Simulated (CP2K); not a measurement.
# TiPt (Pm-3m) in CP2K: notebook

The runs below take TiPt through single point, equation of state, with PBEsol.

Program: CP2K 2026.2. These are calculated values, not measurements. Logs are shortened: lines on timing, memory, paths and dates and some standing lists are left out, and cuts for length are marked.

## Step 1: The crystal as given

Symmetry: Pm-3m, No. 221, cubic system. The conventional cell has a = 3.192 Å, b = 3.192 Å, c = 3.192 Å, α = 90.00°, β = 90.00°, γ = 90.00°. Pt (site symmetry m-3m) has 8 Ti at 2.76 Å as nearest neighbours. Ti (site symmetry m-3m) has 8 Pt at 2.76 Å as nearest neighbours.

## Step 2: Single point, PBEsol, 16.26 Å³/atom

File tipt_eos.inp:

```
&GLOBAL
  PROJECT tipt_eos
  RUN_TYPE ENERGY_FORCE
  PRINT_LEVEL LOW
&END GLOBAL
&FORCE_EVAL
  METHOD QS
  STRESS_TENSOR ANALYTICAL
  &DFT
    BASIS_SET_FILE_NAME BASIS_MOLOPT_UZH
    POTENTIAL_FILE_NAME POTENTIAL_UZH
    &MGRID
      CUTOFF 450
      REL_CUTOFF 60
      NGRIDS 5
    &END MGRID
    &QS
      METHOD GPW
      EPS_DEFAULT 1.0E-9
    &END QS
    &KPOINTS
      SCHEME MONKHORST-PACK 8 8 8
      GAMMA_CENTERED T
      SYMMETRY T
      SYMMETRY_BACKEND SPGLIB
    &END KPOINTS
    &SCF
      SCF_GUESS ATOMIC
      EPS_SCF 1.0E-6
      MAX_SCF 100
      ADDED_MOS 16
      CHOLESKY OFF
      EPS_EIGVAL 1.0E-7
      &DIAGONALIZATION ON
        ALGORITHM STANDARD
      &END DIAGONALIZATION
      &MIXING ON
        METHOD BROYDEN_MIXING
        ALPHA 0.4
        BETA 1.5
        NBUFFER 8
      &END MIXING
      &SMEAR ON
        METHOD FERMI_DIRAC
        ELECTRONIC_TEMPERATURE 580.23
      &END SMEAR
    &END SCF
    &XC
      &XC_FUNCTIONAL
        &GGA_X_PBE_SOL
        &END GGA_X_PBE_SOL
        &GGA_C_PBE_SOL
        &END GGA_C_PBE_SOL
      &END XC_FUNCTIONAL
    &END XC
    &PRINT
      &KPOINTS ON
      &END KPOINTS
      &MULLIKEN ON
      &END MULLIKEN
      &MO ON
        ENERGIES T
        OCCUPATION_NUMBERS T
        &EACH
          QS_SCF 0
        &END EACH
        ADD_LAST NUMERIC
      &END MO
    &END PRINT
  &END DFT
  &SUBSYS
    &CELL
      A 3.1920000000 0.0000000000 0.0000000000
      B 0.0000000000 3.1920000000 0.0000000000
      C 0.0000000000 0.0000000000 3.1920000000
      PERIODIC XYZ
    &END CELL
    &COORD
      SCALED
      Pt  0.0000000000 0.0000000000 0.0000000000
      Ti  0.5000000000 0.5000000000 0.5000000000
    &END COORD
    &KIND Pt
      BASIS_SET TZVP-MOLOPT-PBE-GTH-q18
      POTENTIAL GTH-PBE-q18
    &END KIND
    &KIND Ti
      BASIS_SET TZVP-MOLOPT-PBE-GTH-q12
      POTENTIAL GTH-PBE-q12
    &END KIND
    &PRINT
      &ATOMIC_COORDINATES ON
      &END ATOMIC_COORDINATES
      &CELL ON
      &END CELL
    &END PRINT
  &END SUBSYS
  &PRINT
    &FORCES ON
    &END FORCES
    &STRESS_TENSOR ON
    &END STRESS_TENSOR
  &END PRINT
&END FORCE_EVAL
```

Potentials or basis: POTENTIAL_UZH Pt GTH-PBE-q18, Ti GTH-PBE-q12; TZVP-MOLOPT-PBE-GTH basis.

On the command line:

```
> OMP_NUM_THREADS=1 cp2k.psmp -i tipt_eos.inp -o tipt_eos.out
```

tipt_eos.out:

```text

 CP2K| version string:                                       CP2K version 2026.2
 CP2K| Input file name                                              tipt_eos.inp

 GLOBAL| Force Environment number                                              1
 GLOBAL| Basis set file name                                    BASIS_MOLOPT_UZH
 GLOBAL| Potential file name                                       POTENTIAL_UZH
 GLOBAL| MM Potential file name                                     MM_POTENTIAL
 GLOBAL| Coordinate file name                                      __STD_INPUT__
 GLOBAL| Method name                                                        CP2K
 GLOBAL| Project name                                                   tipt_eos
 GLOBAL| Run type                                                   ENERGY_FORCE
 GLOBAL| FFT library                                                       FFTW3
[... 8 lines left out ...]
 GLOBAL| CPU model name                                                  UNKNOWN

 CELL| Volume [angstrom^3]:                                            32.522854
 CELL| Vector a [angstrom]:       3.192     0.000     0.000   |a| =     3.192000
 CELL| Vector b [angstrom]:       0.000     3.192     0.000   |b| =     3.192000
 CELL| Vector c [angstrom]:       0.000     0.000     3.192   |c| =     3.192000
 CELL| Angle (b,c), alpha [degree]:                                    90.000000
 CELL| Angle (a,c), beta  [degree]:                                    90.000000
 CELL| Angle (a,b), gamma [degree]:                                    90.000000
 CELL| Numerically orthorhombic:                                             YES
 CELL| Periodicity                                                           XYZ

 CELL_REF| Volume [angstrom^3]:                                        32.522854
 CELL_REF| Vector a [angstrom     3.192     0.000     0.000   |a| =     3.192000
 CELL_REF| Vector b [angstrom     0.000     3.192     0.000   |b| =     3.192000
 CELL_REF| Vector c [angstrom     0.000     0.000     3.192   |c| =     3.192000
 CELL_REF| Angle (b,c), alpha [degree]:                                90.000000
 CELL_REF| Angle (a,c), beta  [degree]:                                90.000000
 CELL_REF| Angle (a,b), gamma [degree]:                                90.000000
 CELL_REF| Numerically orthorhombic:                                         YES
 CELL_REF| Periodicity                                                       XYZ

[... 11 lines left out ...]
                             - Atoms:                                          2
                             - Shell sets:                                     2
                             - Shells:                                        22
                             - Primitive Cartesian functions:                 12
                             - Cartesian basis functions:                     82
                             - Spherical basis functions:                     70

  Maximum angular momentum of- Orbital basis functions:                        3
                             - Local part of the GTH pseudopotential:          2
                             - Non-local part of the GTH pseudopotential:      5

 MODULE QUICKSTEP: ATOMIC COORDINATES IN ANGSTROM

   Atom Kind Element         X             Y             Z       Z(eff)     Mass
      1    1 Pt   78      0.000000      0.000000      0.000000  18.0000 195.0840
      2    2 Ti   22      1.596000      1.596000      1.596000  12.0000  47.8670

 SCF PARAMETERS         Density guess:                                    ATOMIC
[... 9 lines left out ...]
                        --------------------------------------------------------
                        level_shift [a.u.]:                             0.000000
                        added MOs                                        16    0
                        --------------------------------------------------------
                        Mixing method:                            BROYDEN_MIXING
[... 11 lines left out ...]
 *******************************************************************************
 BRILLOUIN| K-point scheme                                        Monkhorst-Pack
 BRILLOUIN| K-Point grid                                             8    8    8
 BRILLOUIN| Gamma-centered k-point mesh                                     ON
 BRILLOUIN| K-point symmetry accuracy                               0.100000E-05
 BRILLOUIN| K-Point point group symmetrization                                ON
 BRILLOUIN| Symmetry backend                                             SPGLIB
 BRILLOUIN| Symmetry reduction method                                    SPGLIB
 BRILLOUIN| Wavefunction type                                            COMPLEX
 BRILLOUIN| List of Kpoints [2 Pi/Bohr]                                       35
 BRILLOUIN| Number           Weight            X              Y              Z
[... 44 lines left out ...]

  Overlap energy of the core charge distribution:               0.00000000000003
  Self energy of the core charge distribution:               -289.33642786252597
  Core Hamiltonian energy:                                     67.33025260695345
  Hartree energy:                                              62.66797321637057
  Exchange-correlation energy:                                -18.77699065268128
  Electronic entropic energy:                                  -0.00099448246397
  Fermi energy:                                                 0.49704768254059

  Total energy:                                              -178.11618717479638
  Total energy (extrapolated to T->0):                       -178.11568993356440

 MO| EIGENVALUES AND OCCUPATION NUMBERS FOR K POINT 1
 MO|
 MO|  Index      Eigenvalue [a.u.]        Eigenvalue [eV]             Occupation
 MO|      1              -3.121898             -84.951166               2.000000
 MO|      2              -1.612261             -43.871862               2.000000
 MO|      3              -1.457371             -39.657073               2.000000
 MO|      4              -1.457371             -39.657072               2.000000
 MO|      5              -1.457369             -39.657040               2.000000
 MO|      6              -0.742582             -20.206680               2.000000
[... 23 lines left out ...]
 MO|     30               1.575115              42.861050               0.000000
 MO|     31               1.582252              43.055257               0.000000
 MO| Sum:                                                              31.997920
 MO| E(Fermi):            0.497048 a.u.         13.525355 eV

 MO| EIGENVALUES AND OCCUPATION NUMBERS FOR K POINT 2
 MO|
 MO|  Index      Eigenvalue [a.u.]        Eigenvalue [eV]             Occupation
 MO|      1              -3.121915             -84.951616               2.000000
 MO|      2              -1.612449             -43.876961               2.000000
 MO|      3              -1.457437             -39.658875               2.000000
 MO|      4              -1.457404             -39.657980               2.000000
 MO|      5              -1.456750             -39.640174               2.000000
 MO|      6              -0.742695             -20.209753               2.000000
[... 23 lines left out ...]
 MO|     30               1.518123              41.310228               0.000000
 MO|     31               1.535370              41.779555               0.000000
 MO| Sum:                                                              31.384859
 MO| E(Fermi):            0.497048 a.u.         13.525355 eV
[... 403 lines left out ...]
 MO|     30               1.426070              38.805327               0.000000
 MO|     31               1.426480              38.816505               0.000000
 MO| Sum:                                                              30.448726
 MO| E(Fermi):            0.497048 a.u.         13.525355 eV

 MO| EIGENVALUES AND OCCUPATION NUMBERS FOR K POINT 14
 MO|
 MO|  Index      Eigenvalue [a.u.]        Eigenvalue [eV]             Occupation
 MO|      1              -3.121932             -84.952100               2.000000
 MO|      2              -1.612625             -43.881761               2.000000
 MO|      3              -1.457748             -39.667329               2.000000
 MO|      4              -1.457507             -39.660776               2.000000
 MO|      5              -1.455848             -39.615628               2.000000
 MO|      6              -0.743583             -20.233916               2.000000
[... 23 lines left out ...]
 MO|     30               1.371344              37.316166               0.000000
 MO|     31               1.428122              38.861166               0.000000
 MO| Sum:                                                              30.000000
 MO| E(Fermi):            0.497048 a.u.         13.525355 eV

 [... the levels of further k-points ...]

 !-----------------------------------------------------------------------------!
                     Mulliken Population Analysis

 #  Atom  Element  Kind  Atomic population                           Net charge
       1     Pt       1         18.124772                             -0.124772
       2     Ti       2         11.875228                              0.124772
 # Total charge                             30.000000                 -0.000000

 !-----------------------------------------------------------------------------!

 ENERGY| Total FORCE_EVAL ( QS ) energy [hartree]           -178.116190067794776

 FORCES| Atomic forces [hartree/bohr]
 FORCES|   Atom     x               y               z               |f|
 FORCES|      1  1.21298600E-08  1.21283475E-08  1.21328152E-08   2.10103670E-08
 FORCES|      2  3.96772918E-11  4.11494108E-11  3.68492567E-11   6.80105081E-11
 FORCES| Sum     1.21695373E-08  1.21694969E-08  1.21696645E-08
 FORCES| Total atomic force                                       2.10783070E-08

 STRESS| Analytical stress tensor [bar]
 STRESS|                        x                   y                   z
 STRESS|      x       -8.61005273373E+04   5.05673099749E-03   5.04061475825E-03
 STRESS|      y        5.05673099749E-03  -8.61005264141E+04   5.07035115693E-03
 STRESS|      z        5.04061475825E-03   5.07035115693E-03  -8.61005173239E+04
 STRESS| 1/3 Trace                                            -8.61005236917E+04
 STRESS| Determinant                                          -6.38289027782E+14

 STRESS| Eigenvectors and eigenvalues of the analytical stress tensor [bar]
 STRESS|                        1                   2                   3
 STRESS| Eigenvalues  -8.61005319631E+04  -8.61005270395E+04  -8.61005120727E+04
 STRESS|      x           0.752972834531      0.516154809020      0.408186383388
 STRESS|      y          -0.657291938902      0.619722940681      0.428848206068
 STRESS|      z          -0.031610401958     -0.591208668678      0.805898934463
```

Wall time 53 s (1 thread of Arm Neoverse V2, shared host); peak memory 0.33 GiB.

Results:

```yaml
Free_energy: -4846.7880 eV
Pressure: -8.6 GPa
Band_gap_on_the_k_mesh: none (metal or under the smearing width)
Mulliken_charges: Pt -0.12; Ti +0.12 e
```

Caveat: Mulliken charges move with the basis; the potentials were made for another functional, which shifts forces and pressure; the basis of atomic orbitals isn't converged, which shifts pressures, moduli and gaps.

## Step 3: Single point, PBEsol, 15.94 Å³/atom (volume scaled by 0.98)

Edit tipt_eos.inp of step 2 so:

```diff
@@ -11,2 +11,3 @@
     POTENTIAL_FILE_NAME POTENTIAL_UZH
+    WFN_RESTART_FILE_NAME previous-RESTART.kp
     &MGRID
@@ -27,3 +28,3 @@
     &SCF
-      SCF_GUESS ATOMIC
+      SCF_GUESS RESTART
       EPS_SCF 1.0E-6
@@ -72,5 +73,5 @@
     &CELL
-      A 3.1920000000 0.0000000000 0.0000000000
-      B 0.0000000000 3.1920000000 0.0000000000
-      C 0.0000000000 0.0000000000 3.1920000000
+      A 3.1705765357 0.0000000000 0.0000000000
+      B 0.0000000000 3.1705765357 0.0000000000
+      C 0.0000000000 0.0000000000 3.1705765357
       PERIODIC XYZ
```

Potentials or basis: POTENTIAL_UZH Pt GTH-PBE-q18, Ti GTH-PBE-q12; TZVP-MOLOPT-PBE-GTH basis.

On the command line:

```
> OMP_NUM_THREADS=1 cp2k.psmp -i tipt_eos.inp -o tipt_eos.out
```

Wall time 44 s (1 thread of Arm Neoverse V2, shared host); peak memory 0.33 GiB.

It converged, with:

| Item | Value |
| --- | --- |
| Free energy | -4846.8160 eV |
| Pressure | -5.1 GPa |
| Band gap on the k mesh | none (metal or under the smearing width) |
| Mulliken charges | Pt -0.13; Ti +0.13 e |

Caveat: Mulliken charges move with the basis; the potentials were made for another functional, which shifts forces and pressure; the basis of atomic orbitals isn't converged, which shifts pressures, moduli and gaps.

## Step 4: Single point, PBEsol, 16.59 Å³/atom (volume scaled by 1.02)

Edit tipt_eos.inp of step 3 so:

```diff
@@ -73,5 +73,5 @@
     &CELL
-      A 3.1705765357 0.0000000000 0.0000000000
-      B 0.0000000000 3.1705765357 0.0000000000
-      C 0.0000000000 0.0000000000 3.1705765357
+      A 3.2131396889 0.0000000000 0.0000000000
+      B 0.0000000000 3.2131396889 0.0000000000
+      C 0.0000000000 0.0000000000 3.2131396889
       PERIODIC XYZ
```

On the command line:

```
> OMP_NUM_THREADS=1 cp2k.psmp -i tipt_eos.inp -o tipt_eos.out
```

Wall time 44 s (1 thread of Arm Neoverse V2, shared host); peak memory 0.33 GiB.

It converged, with:

| Property | Result |
| --- | --- |
| Free energy | -4846.7466 eV |
| Pressure | -11.7 GPa |
| Band gap on the k mesh | none (metal or under the smearing width) |
| Mulliken charges | Pt -0.12; Ti +0.12 e |

Caveat: Mulliken charges move with the basis; the potentials were made for another functional, which shifts forces and pressure; the basis of atomic orbitals isn't converged, which shifts pressures, moduli and gaps.

## Step 5: Single point, PBEsol, 15.61 Å³/atom (volume scaled by 0.96)

Edit tipt_eos.inp of step 4 so:

```diff
@@ -73,5 +73,5 @@
     &CELL
-      A 3.2131396889 0.0000000000 0.0000000000
-      B 0.0000000000 3.2131396889 0.0000000000
-      C 0.0000000000 0.0000000000 3.2131396889
+      A 3.1488595765 0.0000000000 0.0000000000
+      B 0.0000000000 3.1488595765 0.0000000000
+      C 0.0000000000 0.0000000000 3.1488595765
       PERIODIC XYZ
```

On the command line:

```
> OMP_NUM_THREADS=1 cp2k.psmp -i tipt_eos.inp -o tipt_eos.out
```

Wall time 47 s (1 thread of Arm Neoverse V2, shared host); peak memory 0.33 GiB.

It converged, with:

```yaml
Free_energy: -4846.8291 eV
Pressure: -1.2 GPa
Band_gap_on_the_k_mesh: none (metal or under the smearing width)
Mulliken_charges: Pt -0.14; Ti +0.14 e
```

Caveat: Mulliken charges move with the basis; the potentials were made for another functional, which shifts forces and pressure; the basis of atomic orbitals isn't converged, which shifts pressures, moduli and gaps.

## Step 6: Single point, PBEsol, 16.91 Å³/atom (volume scaled by 1.04)

Edit tipt_eos.inp of step 5 so:

```diff
@@ -73,5 +73,5 @@
     &CELL
-      A 3.1488595765 0.0000000000 0.0000000000
-      B 0.0000000000 3.1488595765 0.0000000000
-      C 0.0000000000 0.0000000000 3.1488595765
+      A 3.2340048170 0.0000000000 0.0000000000
+      B 0.0000000000 3.2340048170 0.0000000000
+      C 0.0000000000 0.0000000000 3.2340048170
       PERIODIC XYZ
```

Potentials or basis: POTENTIAL_UZH Pt GTH-PBE-q18, Ti GTH-PBE-q12; TZVP-MOLOPT-PBE-GTH basis.

On the command line:

```
> OMP_NUM_THREADS=1 cp2k.psmp -i tipt_eos.inp -o tipt_eos.out
```

Wall time 59 s (1 thread of Arm Neoverse V2, shared host); peak memory 0.33 GiB.

It converged, with:

- Free energy: -4846.6934 eV
- Pressure: -14.5 GPa
- Band gap on the k mesh: none (metal or under the smearing width)
- Mulliken charges: Pt -0.11; Ti +0.11 e

Caveat: Mulliken charges move with the basis; the potentials were made for another functional, which shifts forces and pressure; the basis of atomic orbitals isn't converged, which shifts pressures, moduli and gaps.

## Step 7: Single point, PBEsol, 15.29 Å³/atom (volume scaled by 0.94)

Edit tipt_eos.inp of step 6 so:

```diff
@@ -73,5 +73,5 @@
     &CELL
-      A 3.2340048170 0.0000000000 0.0000000000
-      B 0.0000000000 3.2340048170 0.0000000000
-      C 0.0000000000 0.0000000000 3.2340048170
+      A 3.1268388590 0.0000000000 0.0000000000
+      B 0.0000000000 3.1268388590 0.0000000000
+      C 0.0000000000 0.0000000000 3.1268388590
       PERIODIC XYZ
```

On the command line:

```
> OMP_NUM_THREADS=1 cp2k.psmp -i tipt_eos.inp -o tipt_eos.out
```

Run time: 47 s. Hardware: 1 thread of Arm Neoverse V2, shared host; peak memory 0.32 GiB.

It converged, with:

```yaml
Free_energy: -4846.8256 eV
Pressure: 3.2 GPa
Band_gap_on_the_k_mesh: none (metal or under the smearing width)
Mulliken_charges: Pt -0.15; Ti +0.15 e
```

Caveat: Mulliken charges move with the basis; the potentials were made for another functional, which shifts forces and pressure; the basis of atomic orbitals isn't converged, which shifts pressures, moduli and gaps.

## Step 8: Single point, PBEsol, 17.24 Å³/atom (volume scaled by 1.06)

Edit tipt_eos.inp of step 7 so:

```diff
@@ -73,5 +73,5 @@
     &CELL
-      A 3.1268388590 0.0000000000 0.0000000000
-      B 0.0000000000 3.1268388590 0.0000000000
-      C 0.0000000000 0.0000000000 3.1268388590
+      A 3.2546041292 0.0000000000 0.0000000000
+      B 0.0000000000 3.2546041292 0.0000000000
+      C 0.0000000000 0.0000000000 3.2546041292
       PERIODIC XYZ
```

On the command line:

```
> OMP_NUM_THREADS=1 cp2k.psmp -i tipt_eos.inp -o tipt_eos.out
```

Wall time 54 s (1 thread of Arm Neoverse V2, shared host); peak memory 0.32 GiB.

Results (log left out):

```
Free energy            : -4846.6296 eV
Pressure               : -16.9 GPa
Band gap on the k mesh : none (metal or under the smearing width)
Mulliken charges       : Pt -0.11; Ti +0.11 e
```

Caveat: Mulliken charges move with the basis; the potentials were made for another functional, which shifts forces and pressure; the basis of atomic orbitals isn't converged, which shifts pressures, moduli and gaps.

## Step 9: Equation of state, PBEsol

Potentials or basis: POTENTIAL_UZH Pt GTH-PBE-q18, Ti GTH-PBE-q12; TZVP-MOLOPT-PBE-GTH basis.

No new run: the results of the series are fitted here.

Results:

| Item | Value |
| --- | --- |
| Equilibrium volume | 15.51 Å³/atom |
| Bulk modulus | 203 GPa |
| Pressure derivative of the bulk modulus | 4.4 |

Energy against volume, from the lowest point:
```
volume (Å³/atom)  energy (meV/atom)
          15.286               1.74
          15.611               0.00
          15.936               6.52
          16.261              20.53
          16.587              41.21
          16.912              67.83
          17.237              99.72
```

Caveat: the potentials were made for another functional, which shifts forces and pressure; the basis of atomic orbitals isn't converged, which shifts pressures, moduli and gaps. Spin-orbit coupling is left out, which matters for the levels of Pt.
